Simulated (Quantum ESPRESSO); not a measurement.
**AgO under changes of volume**

One of the cells (13.963 Å³/atom); the others are scaled copies at fixed shape and fractional positions:

```
CELL_PARAMETERS angstrom
0.00000 2.40800 2.40800
2.40800 0.00000 2.40800
2.40800 2.40800 0.00000
ATOMIC_POSITIONS crystal
Ag 0.00000 0.00000 0.00000
O 0.75000 0.75000 0.75000
```

```yaml
Program: Quantum ESPRESSO 7.5
Functional: PBE
Potentials_or_basis: SSSP 1.3 efficiency PBE
Cutoff: 816 eV
Density_cutoff: 5987 eV
k_mesh: 10 × 10 × 10
Occupations: fermi-dirac, width 0.05 eV
Spin: no spin polarisation
```

```tsv
volume (Å³/atom)	energy over the lowest point (meV/atom)	pressure (GPa)
13.125	195.79	30.3
13.404	146.73	25.8
13.683	105.16	21.7
13.963	70.36	18.0
14.242	41.63	14.7
14.521	?	?
14.800	0.00	9.1
```

What does the run at 14.521 Å³/atom give?

Energy over the lowest point 18.36 meV/atom; pressure 11.7 GPa.

Worked out: A Birch-Murnaghan fit of order 3 (a polynomial in V^(-2/3)) to the other rows has no minimum within the range. It gives 18.39 meV/atom at 14.521 Å³/atom, against the run's 18.36, and -dE/dV = 11.9 GPa, against 11.7.

Energies are extrapolated to zero smearing.

Caveats: an odd number of electrons without spin polarisation forces a metal; a magnetic or distorted state may lie lower.

Timing: 7 timed runs behind this (PBE single point; inputs of 2 atoms) took 11 to 15 s of wall time each (median 11 s), on one thread of Intel Xeon 6975P-C (Granite Rapids). Launch command: `OMP_NUM_THREADS=1 pw.x -in pw.in > pw.out`. The hosts were shared with other jobs.
